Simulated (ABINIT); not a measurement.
## AlIr in ABINIT: convergence with cutoff

The system is AlIr.

```
Ir Al
1.0
     2.99455    0.00000    0.00000
     0.00000    2.99455    0.00000
     0.00000    0.00000    2.99455
Ir Al
1 1
Cartesian
  1.4973 1.4973 1.4973
  0.0000 0.0000 0.0000
```

The cell comes from a database or a generator and needn't be the stable form of this composition.

```yaml
Program: ABINIT 10.8.3 (patched build)
Task: single point
Functional: PBE
Potentials_or_basis: JTH PAW PBE v2.0
Cutoff: 177 eV
k_mesh: 9 × 9 × 9
Occupations: methfessel-paxton, width 0.05 eV
Spin: no spin polarisation
```

These are the settings of the first run; the series varies cutoff, with any setting tied to it.

Hardware: 1 thread of Arm Neoverse V1 (shared host).

Question: The values tried are 6.5 Ha, 8 Ha, 9.5 Ha, 11 Ha, 13.5 Ha, 16 Ha, 18.5 Ha, 21.5 Ha, 25.5 Ha, loosest first. From which on does the energy stay within 1 meV/atom of the tightest run that finished?

Answer: From 21.5 Ha on.

```
 cutoff  energy less the tightest run (meV/atom)  SCF cycles  CPU time (s)  peak memory (GiB)
 6.5 Ha                                   516.03          10           5.2               0.09
   8 Ha                                   144.89          10           5.5               0.09
 9.5 Ha                                    70.22          11           6.1               0.09
  11 Ha                                    38.91          12           7.6               0.09
13.5 Ha                                    10.91          11           8.1               0.09
  16 Ha                                     5.44          11            11                0.1
18.5 Ha                                     2.60          11            12                0.1
21.5 Ha                                     0.64          11            12                0.1
25.5 Ha                                     0.00          11            16               0.11
```

The tightest run that finished is the yardstick and may itself not be fully converged.

Spin-orbit coupling is left out, which matters for the levels of Ir.
